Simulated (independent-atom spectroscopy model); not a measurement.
**Data sheet for RbHoS₂ from an independent-atom model**

Density 4.86 g/cm³ (from a cell in the Crystallography Open Database); formula mass 315 g/mol; mass fractions Rb 27.2 %, Ho 52.4 %, S 20.4 %.

**Microprobe k-ratios.** Simulated microprobe data: single-scattering Monte Carlo (8000 tracks, Dirac elastic cross sections, Joy-Luo stopping), k-ratios against notional pure-element standards, absorption on the way out, no fluorescence or Coster-Kronig feeding. H to Be give no line.

Beam 20 keV at normal incidence, take-off angle 40°.

```tsv
line	mass share (%)	k-ratio	k / mass fraction	escaping fraction	mean depth (nm)
Rb Lα	27.2	0.155	0.57	0.39	600
Ho Lα	52.4	0.474	0.90	0.94	470
S Kα	20.4	0.124	0.61	0.45	580
```

**Electron backscattering and penetration.** Monte Carlo simulation with 6000 electron tracks, free-atom Dirac elastic cross sections and the Joy-Luo stopping power; no straggling, secondaries or channelling.

Beam tilt 0° from the normal.

```csv
beam (keV),backscatter coefficient,mean exit energy / beam energy,depth holding 99 % of tracks (nm),median deposition depth (nm),radius holding 90 % of exits (nm)
10,0.36,0.73,650,190,330
15,0.37,0.72,1200,360,650
20,0.37,0.73,1900,580,1000
```

Cost: of two timed runs behind this (inputs of 4 atoms), the shorter needed 1 s of wall time and the longer 1.8 s, on one thread of Intel Xeon at 2.6 GHz (Ice Lake). The hosts were shared with other jobs, which can slow a run.
